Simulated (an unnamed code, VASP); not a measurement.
Ni in VASP and in the unnamed code

INCAR

```
ALGO     = Normal         # electronic algorithm
EDIFF    = 1E-6           # SCF threshold, eV
ENCUT    = 520            # plane-wave cutoff, eV
GGA      = PE             # functional
ISIF     = 2              # what is computed and relaxed
ISMEAR   = 0              # smearing method
LASPH    = T              # aspherical terms in the spheres
LCHARG   = F              # write CHGCAR
LREAL    = F              # projectors in reciprocal space
LWAVE    = F              # write WAVECAR
NBANDS   = 11             # bands
NELM     = 100            # most SCF steps
PREC     = Accurate       # precision mode
SIGMA    = 0.05           # smearing width, eV
```

File KPOINTS:

```
k-points
0
Gamma
  22 22 22
```

Contents of POSCAR:

```
Ni
1.0
    0.0000000000      1.7593096176      1.7593096176
    1.7593096176      0.0000000000      1.7593096176
    1.7593096176      1.7593096176      0.0000000000
Ni
1
Direct
    0.0000000000      0.0000000000      0.0000000000
```

Input for the unnamed code:

```yaml
crystal:
  lattice:
    - [0.0, 1.7593096176, 1.7593096176]
    - [1.7593096176, 0.0, 1.7593096176]
    - [1.7593096176, 1.7593096176, 0.0]
  atoms:
    - { symbol: Ni, position: [0.0, 0.0, 0.0] }
basis:
  ecutwfc: 420
  ecutrho_ratio: 4
kpoints:
  mp_grid: { grid: [22, 22, 22] }
hamiltonian:
  xc: pbe
scf:
  occupations: { method: gaussian, width: 0.05 }
output:
  forces: true
  stress: true
  eigenvalues: true
```

Alike in both runs: task single point; functional PBE; k mesh 22 × 22 × 22; occupations gaussian, width 0.05 eV; no spin polarisation.

|  | VASP | unnamed code |
| --- | --- | --- |
| version | VASP 6.6.1 | unnamed code |
| potentials or method | VASP PAW PBE potentials, release 64 (Ni) | scalar-relativistic, plane waves, PAW |
| plane-wave cutoff (eV) | 520 | 420 |
| valence electrons in the cell | 10 | 18 |

```csv
,VASP,unnamed code,unnamed code less VASP
gap on the k mesh at the Fermi level (eV),none,none,-
pressure (GPa),-1.3,-1.3,-0.05
```

A gap of «none» marks a metal or a gap that the smearing closes. The functional is the same, so the differences come from potentials, cutoffs and numerics. The two sets of potentials don't hold the same shells in valence.

Caveats: the run has no spin polarisation. Spin polarisation is off, so any magnetic state and its effect on volume and gap are missing.

Cost of the runs:

- unnamed code: 2.5 s of wall time on 2 threads of an Arm Neoverse N1, started by `dft run input.yaml --threads 2 --pin off --max-ram 5120MiB --backend cpu --events-out ev --progress --plain --runs-dir out`.

Each time is that of a single run on a host shared with other jobs, which can slow it. A time includes anything else that the run computed. The unnamed code was a development build. These times show the scale of the cost.
